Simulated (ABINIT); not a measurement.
# TiZn3 (Pm-3m) in ABINIT: convergence with smearing width

Aim: find how far smearing width must go before the results for TiZn3 settle, at PBEsol. This setting moves, with any that are tied to it; all else stays.

Everything below comes from runs of ABINIT 10.8.3 (patched build). Logs are shortened: lines on timing, memory, paths and dates and some standing lists are left out, and cuts for length are marked. The log counts tension as positive stress, the text compression.

### Step 1. The crystal as given

It takes space group Pm-3m (No. 221, cubic). The conventional cell has a = 3.881 Å, b = 3.881 Å, c = 3.881 Å, α = 90.00°, β = 90.00°, γ = 90.00°. Zn (site symmetry 4/mmm) has 8 Zn at 2.74 Å and 4 Ti at 2.74 Å as nearest neighbours. Ti (site symmetry m-3m) has 12 Zn at 2.74 Å as nearest neighbours.

The cell comes from a database or a generator and needn't be the stable form of this composition.

### Step 2. With smearing width 0.272 eV

Input file run.abi:

```
# Pseudopotentials
pp_dirpath "./"
pseudos "Zn.upf, Ti.upf"

# Structure
acell 3*1.0 Angstrom
rprim
     3.8808332200     0.0000000000     0.0000000000
     0.0000000000     3.8808332200     0.0000000000
     0.0000000000     0.0000000000     3.8808332200
ntypat 2
znucl 30 22
natom 4
typat 1 1 1 2
xred
     0.5000000000     0.0000000000     0.5000000000
     0.5000000000     0.5000000000     0.0000000000
     0.0000000000     0.5000000000     0.5000000000
     0.0000000000     0.0000000000     0.0000000000

# Plane-wave basis
ecut 42.0

# k points
kptopt 1
ngkpt 5 5 5
nshiftk 1
shiftk 0.0 0.0 0.0

# Exchange and correlation
ixc -116133

# Bands and occupations
nband 44
occopt 4
tsmear 0.272 eV

# SCF cycle
nstep 100
tolvrs 1.0e-10

# Output
iomode 3
prtwf 0
prtden 0
prteig 0
prtebands 0
enunit 2
```

Potentials or basis: unnamed-code NC PBE.

On the command line:

```console
abinit run.abi > log 2>&1
```

run.abo:

```text
[... set-up lines left out ...]
 ETOT  1  -682.69870143913    -6.827E+02 3.552E-01 7.150E+03
 ETOT  2  -683.49586568670    -7.972E-01 3.185E-02 1.574E+04
 ETOT  3  -685.42371733018    -1.928E+00 6.756E-02 2.385E+03
 ETOT  4  -685.72327120976    -2.996E-01 1.632E-01 3.427E+02
 ETOT  5  -685.75889610549    -3.562E-02 4.284E-03 1.583E+02
 ETOT  6  -685.77780766279    -1.891E-02 5.138E-03 4.238E+01
 ETOT  7  -685.78009990426    -2.292E-03 7.476E-03 2.987E+01
 ETOT  8  -685.78471743236    -4.618E-03 3.805E-03 5.832E-02
 ETOT  9  -685.78472964349    -1.221E-05 1.302E-03 1.150E-03
 ETOT 10  -685.78472986597    -2.225E-07 3.608E-04 4.521E-06
 ETOT 11  -685.78472986645    -4.799E-10 1.099E-04 3.757E-06
 ETOT 12  -685.78472986701    -5.573E-10 6.777E-05 1.288E-09
 ETOT 13  -685.78472986702    -1.000E-11 7.405E-05 4.659E-11

 At SCF step   13       vres2   =  4.66E-11 < tolvrs=  1.00E-10 =>converged.

 Cartesian components of stress tensor (hartree/bohr^3)
  sigma(1 1)=  8.53363194E-05  sigma(3 2)=  0.00000000E+00
  sigma(2 2)=  8.53363194E-05  sigma(3 1)=  0.00000000E+00
  sigma(3 3)=  8.53363194E-05  sigma(2 1)=  0.00000000E+00

--- !ResultsGS
iteration_state: {dtset: 1, }
comment   : Summary of ground state results
lattice_vectors:
- [  7.3337119,   0.0000000,   0.0000000, ]
- [  0.0000000,   7.3337119,   0.0000000, ]
- [  0.0000000,   0.0000000,   7.3337119, ]
lattice_lengths: [   7.33371,    7.33371,    7.33371, ]
lattice_angles: [ 90.000,  90.000,  90.000, ] # degrees, (23, 13, 12)
lattice_volume:   3.9443145E+02
convergence: {deltae: -1.000E-11, res2:  4.659E-11, residm:  7.405E-05, diffor: null, }
etotal    :  -6.85784730E+02
entropy   :   0.00000000E+00
fermie    :   3.22727675E-01
cartesian_stress_tensor: # hartree/bohr^3
- [  8.53363194E-05,   0.00000000E+00,   0.00000000E+00, ]
- [  0.00000000E+00,   8.53363194E-05,   0.00000000E+00, ]
- [  0.00000000E+00,   0.00000000E+00,   8.53363194E-05, ]
pressure_GPa:  -2.5107E+00
xred      :
- [  5.0000E-01,   0.0000E+00,   5.0000E-01, Zn]
- [  5.0000E-01,   5.0000E-01,   0.0000E+00, Zn]
- [  0.0000E+00,   5.0000E-01,   5.0000E-01, Zn]
- [  0.0000E+00,   0.0000E+00,   0.0000E+00, Ti]
cartesian_forces: # hartree/bohr
- [ -0.00000000E+00,  -0.00000000E+00,  -0.00000000E+00, ]
- [ -0.00000000E+00,  -0.00000000E+00,  -0.00000000E+00, ]
- [ -0.00000000E+00,  -0.00000000E+00,  -0.00000000E+00, ]
- [ -0.00000000E+00,  -0.00000000E+00,  -0.00000000E+00, ]
force_length_stats: {min:   0.00000000E+00, max:   0.00000000E+00, mean:   0.00000000E+00, }
...

 Integrated electronic density in atomic spheres:
 ------------------------------------------------
 Atom  Sphere_radius  Integrated_density
    1        2.00000         18.15999760
    2        2.00000         18.15999760
    3        2.00000         18.15999760
    4        2.00000          9.51230992
[... 27 lines left out ...]
 frms,max,avg= 0.0000000E+00 0.0000000E+00   0.000E+00  0.000E+00  0.000E+00 h/b

 cartesian forces (eV/Angstrom) at end:
    1     -0.00000000000000    -0.00000000000000    -0.00000000000000
    2     -0.00000000000000    -0.00000000000000    -0.00000000000000
    3     -0.00000000000000    -0.00000000000000    -0.00000000000000
    4     -0.00000000000000    -0.00000000000000    -0.00000000000000
 frms,max,avg= 0.0000000E+00 0.0000000E+00   0.000E+00  0.000E+00  0.000E+00 e/A
 length scales=  1.889726125908  1.889726125908  1.889726125908 bohr
              =  1.000000000000  1.000000000000  1.000000000000 angstroms
 Fermi (or HOMO) energy (hartree) =   0.32273   Average Vxc (hartree)=  -0.45946
 Eigenvalues (hartree) for nkpt=  10  k points:
 kpt#   1, nband= 44, wtk=  0.00800, kpt=  0.0000  0.0000  0.0000 (reduced coord)
  -4.30097   -4.30088   -4.30088   -2.61497   -2.61497   -2.61497   -2.61458   -2.61458
  -2.61458   -2.61433   -2.61433   -2.61433   -1.75784   -0.88688   -0.88688   -0.88688
  -0.02584    0.04372    0.04988    0.04988    0.04988    0.05093    0.05093    0.07665
   0.07665    0.07665    0.08795    0.08795    0.09568    0.09864    0.09864    0.09864
   0.29596    0.29596    0.32953    0.32953    0.32953    0.38080    0.38080    0.38080
   0.52875    0.52875    0.53373    0.64175
      occupation numbers for kpt#   1
   2.00000    2.00000    2.00000    2.00000    2.00000    2.00000    2.00000    2.00000
   2.00000    2.00000    2.00000    2.00000    2.00000    2.00000    2.00000    2.00000
   2.00000    2.00000    2.00000    2.00000    2.00000    2.00000    2.00000    2.00000
   2.00000    2.00000    2.00000    2.00000    2.00000    2.00000    2.00000    2.00000
   2.00264    2.00264    0.08674    0.08674    0.08674    0.00000    0.00000    0.00000
   0.00000    0.00000    0.00000    0.00000
 prteigrs : prtvol=0 or 1, do not print more k-points.

 Fermi (or HOMO) energy (eV) =   8.78187   Average Vxc (eV)= -12.50265
 Eigenvalues (   eV  ) for nkpt=  10  k points:
 kpt#   1, nband= 44, wtk=  0.00800, kpt=  0.0000  0.0000  0.0000 (reduced coord)
-117.03529 -117.03282 -117.03282  -71.15683  -71.15683  -71.15683  -71.14623  -71.14623
 -71.14623  -71.13943  -71.13943  -71.13943  -47.83321  -24.13311  -24.13311  -24.13311
  -0.70321    1.18966    1.35721    1.35721    1.35721    1.38584    1.38584    2.08585
   2.08585    2.08585    2.39330    2.39330    2.60371    2.68421    2.68421    2.68421
   8.05351    8.05351    8.96703    8.96703    8.96703   10.36223   10.36223   10.36223
  14.38803   14.38803   14.52363   17.46297
 prteigrs : prtvol=0 or 1, do not print more k-points.

--- !EnergyTerms
iteration_state     : {dtset: 1, }
comment             : Components of total free energy in Hartree
kinetic             :  2.99709762386326E+02
hartree             :  2.22814830889653E+02
xc                  : -7.53122393044204E+01
Ewald energy        : -4.12493056347077E+02
psp_core            :  1.70581807665815E+01
local_psp           : -5.94290898609560E+02
non_local_psp       : -1.43270909013826E+02
internal            : -6.85784329232324E+02
'-kT*entropy'       : -4.00634696390385E-04
total_energy        : -6.85784729867020E+02
total_energy_eV     : -1.86611531660072E+04
band_energy         : -7.73707851371858E+01
...

 Cartesian components of stress tensor (hartree/bohr^3)
  sigma(1 1)=  8.53363194E-05  sigma(3 2)=  0.00000000E+00
  sigma(2 2)=  8.53363194E-05  sigma(3 1)=  0.00000000E+00
  sigma(3 3)=  8.53363194E-05  sigma(2 1)=  0.00000000E+00

-Cartesian components of stress tensor (GPa)         [Pressure= -2.5107E+00 GPa]
- sigma(1 1)=  2.51068120E+00  sigma(3 2)=  0.00000000E+00
- sigma(2 2)=  2.51068120E+00  sigma(3 1)=  0.00000000E+00
- sigma(3 3)=  2.51068120E+00  sigma(2 1)=  0.00000000E+00

== END DATASET(S) ==============================================================
================================================================================

 -outvars: echo values of variables after computation  --------
            acell      1.8897261259E+00  1.8897261259E+00  1.8897261259E+00 Bohr
           etotal     -6.8578472987E+02
            fcart     -0.0000000000E+00 -0.0000000000E+00 -0.0000000000E+00
                      -0.0000000000E+00 -0.0000000000E+00 -0.0000000000E+00
                      -0.0000000000E+00 -0.0000000000E+00 -0.0000000000E+00
                      -0.0000000000E+00 -0.0000000000E+00 -0.0000000000E+00
            rprim      3.8808332200E+00  0.0000000000E+00  0.0000000000E+00
                       0.0000000000E+00  3.8808332200E+00  0.0000000000E+00
                       0.0000000000E+00  0.0000000000E+00  3.8808332200E+00
           strten      8.5336319404E-05  8.5336319404E-05  8.5336319404E-05
                       0.0000000000E+00  0.0000000000E+00  0.0000000000E+00
           xangst      1.9404166100E+00  0.0000000000E+00  1.9404166100E+00
                       1.9404166100E+00  1.9404166100E+00  0.0000000000E+00
                       0.0000000000E+00  1.9404166100E+00  1.9404166100E+00
                       0.0000000000E+00  0.0000000000E+00  0.0000000000E+00
             xred      5.0000000000E-01  0.0000000000E+00  5.0000000000E-01
                       5.0000000000E-01  5.0000000000E-01  0.0000000000E+00
                       0.0000000000E+00  5.0000000000E-01  5.0000000000E-01
                       0.0000000000E+00  0.0000000000E+00  0.0000000000E+00
 Calculation completed.
```

Run time: 1.9 min. Hardware: 1 thread of Arm Neoverse V1, shared host; peak memory 0.11 GiB.

Results:

| Quantity | Value |
| --- | --- |
| Free energy | -18661.1532 eV |
| Pressure | -2.5 GPa |
| Band gap on the k mesh | none (metal or under the smearing width) |
| Valence electrons inside the program's atomic spheres | Zn 18.16; Ti 9.51 |

### Step 3. With smearing width 0.2 eV

run.abi, as its differences from that of step 2:

```diff
@@ -35,3 +35,3 @@
 occopt 4
-tsmear 0.272 eV
+tsmear 0.2 eV
```

Potentials or basis: unnamed-code NC PBE.

On the command line:

```console
abinit run.abi > log 2>&1
```

It took 1.9 min on 1 thread of Arm Neoverse V1, shared host; peak memory 0.11 GiB.

The run converged. Its results:

```
Free energy                                           : -18661.1499 eV
Pressure                                              : -2.5 GPa
Band gap on the k mesh                                : none (metal or under the smearing width)
Valence electrons inside the program's atomic spheres : Zn 18.16; Ti 9.51
```

### Step 4. With smearing width 0.136 eV

run.abi, as its differences from that of step 3:

```diff
@@ -35,3 +35,3 @@
 occopt 4
-tsmear 0.2 eV
+tsmear 0.136 eV
```

On the command line:

```console
abinit run.abi > log 2>&1
```

It took 2.1 min on 1 thread of Arm Neoverse V1, shared host; peak memory 0.11 GiB.

The run converged. Its results:

| Property | Result |
| --- | --- |
| Free energy | -18661.1472 eV |
| Pressure | -2.5 GPa |
| Band gap on the k mesh | none (metal or under the smearing width) |
| Valence electrons inside the program's atomic spheres | Zn 18.16; Ti 9.51 |

### Step 5. With smearing width 0.1 eV

run.abi, as its differences from that of step 4:

```diff
@@ -35,3 +35,3 @@
 occopt 4
-tsmear 0.136 eV
+tsmear 0.1 eV
```

On the command line:

```console
abinit run.abi > log 2>&1
```

Run time: 1.9 min. Hardware: 1 thread of Arm Neoverse V1, shared host; peak memory 0.11 GiB.

The run converged. Its results:

```yaml
Free_energy: -18661.1462 eV
Pressure: -2.5 GPa
Band_gap_on_the_k_mesh: none (metal or under the smearing width)
Valence_electrons_inside_the_program's_atomic_spheres: Zn 18.16; Ti 9.51
```

### Step 6. With smearing width 0.05 eV

run.abi, as its differences from that of step 5:

```diff
@@ -35,3 +35,3 @@
 occopt 4
-tsmear 0.1 eV
+tsmear 0.05 eV
```

Potentials or basis: unnamed-code NC PBE.

On the command line:

```console
abinit run.abi > log 2>&1
```

Wall time 2 min (1 thread of Arm Neoverse V1, shared host); peak memory 0.11 GiB.

Results (log left out):

| Item | Value |
| --- | --- |
| Free energy | -18661.1445 eV |
| Pressure | -2.5 GPa |
| Band gap on the k mesh | none (metal or under the smearing width) |
| Valence electrons inside the program's atomic spheres | Zn 18.16; Ti 9.51 |

### Step 7. With smearing width 0.025 eV

run.abi, as its differences from that of step 6:

```diff
@@ -35,3 +35,3 @@
 occopt 4
-tsmear 0.05 eV
+tsmear 0.025 eV
```

On the command line:

```console
abinit run.abi > log 2>&1
```

Run time: 2.1 min. Hardware: 1 thread of Arm Neoverse V1, shared host; peak memory 0.11 GiB.

It converged, with:

```
Free energy                                           : -18661.1440 eV
Pressure                                              : -2.4 GPa
Band gap on the k mesh                                : none (metal or under the smearing width)
Valence electrons inside the program's atomic spheres : Zn 18.16; Ti 9.51
```

### Step 8. With smearing width 0.01 eV

run.abi, as its differences from that of step 7:

```diff
@@ -35,3 +35,3 @@
 occopt 4
-tsmear 0.025 eV
+tsmear 0.01 eV
```

On the command line:

```console
abinit run.abi > log 2>&1
```

Run time: 2.3 min. Hardware: 1 thread of Arm Neoverse V1, shared host; peak memory 0.11 GiB.

Results (log left out):

| Quantity | Value |
| --- | --- |
| Free energy | -18661.1441 eV |
| Pressure | -2.4 GPa |
| Band gap on the k mesh | none (metal or under the smearing width) |
| Valence electrons inside the program's atomic spheres | Zn 18.16; Ti 9.52 |

### Step 9. Result

```
smearing width  energy less the tightest run (meV/atom)  pressure (GPa)  SCF cycles  CPU time (s)  peak memory (GiB)
      0.272 eV                                    -2.27           -2.51          13           120               0.11
        0.2 eV                                    -1.45           -2.51          13           120               0.11
      0.136 eV                                    -0.78           -2.50          14           120               0.11
        0.1 eV                                    -0.53           -2.50          13           110               0.11
       0.05 eV                                    -0.11           -2.46          14           120               0.11
      0.025 eV                                     0.02           -2.43          15           130               0.11
       0.01 eV                                     0.00           -2.40          16           140               0.11
```

Against the tightest run, the energy stays within 1 meV/atom from 0.136 eV on; the pressure stays within 0.1 GPa from 0.136 eV on. Narrower smearing needs a denser k mesh, so at a fixed mesh the narrowest width isn't the most accurate. The tightest run that finished is the yardstick and may itself not be fully converged.

Caveats: the potentials were made for another functional, which shifts forces and pressure.
